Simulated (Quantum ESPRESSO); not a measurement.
CuF2:

```xyz
3
Lattice="3.7470 0.0000 0.0000 0.0000 3.7470 0.0000 0.0000 0.0000 3.6073" Properties=species:S:1:pos:R:3 pbc="T T T"
Cu    0.0000    0.0000    0.0000
F     0.0000    1.8735    0.0000
F     1.8735    0.0000    0.0000
```

The cell comes from a database or a generator and needn't be the stable form of this composition.

```yaml
Program: Quantum ESPRESSO 7.5
Task: single point
Functional: PBEsol
Potentials_or_basis: GBRV 1.5 PBEsol
Cutoff: 762 eV
Density_cutoff: 6095 eV
k_mesh: 7 × 7 × 7
Occupations: fermi-dirac, width 0.05 eV
Spin: no spin polarisation
```

On this cell: pressure -3.0 GPa; largest force under 0.003 eV/Å; band gap on the k mesh none (metal or under the smearing width).

The same run follows on a disturbed copy (atoms moved at random, drawn with an rms of 0.05 Å):

```xyz
3
Lattice="3.7470 0.0000 0.0000 0.0000 3.7470 0.0000 0.0000 0.0000 3.6073" Properties=species:S:1:pos:R:3 pbc="T T T"
Cu   -0.0174   -0.0698    0.0210
F    -0.0063    1.8676   -0.0461
F     1.8656   -0.0845    0.0014
```

Task: What does the disturbed cell give?

Result: The energy (extrapolated to zero smearing) moves by +13.9 meV/atom; pressure -2.5 GPa; largest force 1.190 eV/Å; band gap on the k mesh none (metal or under the smearing width).

Forces on the atoms (eV/Å):
```
Cu   0.164  1.035 -0.087
F   -0.013 -1.190  0.039
F   -0.151  0.155  0.048
```

Stress tensor (GPa, compression positive):
```
-4.13 -0.02  0.01
-0.02 -3.05  0.24
 0.01  0.24 -0.20
```

Caveats: an odd number of electrons without spin polarisation forces a metal; a magnetic or distorted state may lie lower; the run has no spin polarisation; semilocal functionals often make such compounds metallic where correlation or magnetic order opens a gap, which also shifts bond lengths.

Of two timed runs behind this (PBEsol single point; inputs of 3 atoms), the shorter took 11 s of wall time and the longer 25 s, on 2 MPI ranks of AMD EPYC 9R45 (Zen 5). Launch command of the longer: `OMP_NUM_THREADS=1 mpirun -n 2 pw.x -nk 2 -in pw.in > pw.out`. The hosts were shared, so the times are rough.
